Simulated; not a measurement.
Runs of the program on Al2O3. The structure is trigonal, space group P-3m1 (No. 164). The conventional cell has a = 3.017 Å, b = 3.017 Å, c = 7.575 Å, α = 90.00°, β = 90.00°, γ = 120.00°. Around Al (site symmetry 3m) lie 4 O at 1.68 to 1.84 Å. Around O (site symmetry -3m) lie 2 Al at 1.68 Å. O (site symmetry 3m) has 3 Al at 1.84 Å as nearest neighbours. Measurements of this composition are mostly on another form, of space group No. 167.

```csv
task,level,cutoff (eV),gap on the mesh (eV),pressure (GPa),V0 of scaled cells (Å³/atom),B0 (GPa),largest force (eV/Å)
band structure,r2SCAN,469,3.00,-5.4,-,-,0.41
band structure,LDA,469,2.23,(a),-,-,0.47
equation of state,LDA,-,-,-,11.36,180,-
equation of state,PBEsol,-,-,-,(c),169,-
band structure,PBEsol,469,(d),-3.7,-,-,(b)
```

Alike in all rows: potentials or basis all-electron LAPW, scalar-relativistic; no spin polarisation; cell as given; k mesh 10 × 10 × 4; smearing fermi-dirac 0.05 eV; basis error allowed 0.002 eV/atom.

**Question.** Fill in the values left out.

**Answer.** (a) -8.1; (b) 0.21; (c) 11.67; (d) 2.24.

Caveats: the cell was scaled at fixed shape and fractional positions, which overstates the stiffness of a crystal with free parameters, most of all of layers and chains (some runs).

A k mesh can miss the band edges.

Not every run made on this cell is shown here.

Wall times with 5 atoms in the input: LDA band structure, 28 s; PBEsol band structure, 30 s; r2SCAN band structure, 33 s; LDA equation of state, 48 s; PBEsol equation of state, 51 s. They ran on 4 threads of Intel Xeon Platinum 8488C (Sapphire Rapids) or Intel Xeon at 2.5 GHz (Skylake/Cascade Lake). The times give a sense of scale, and aren't a controlled comparison. The hosts were shared, and the program was a development build.
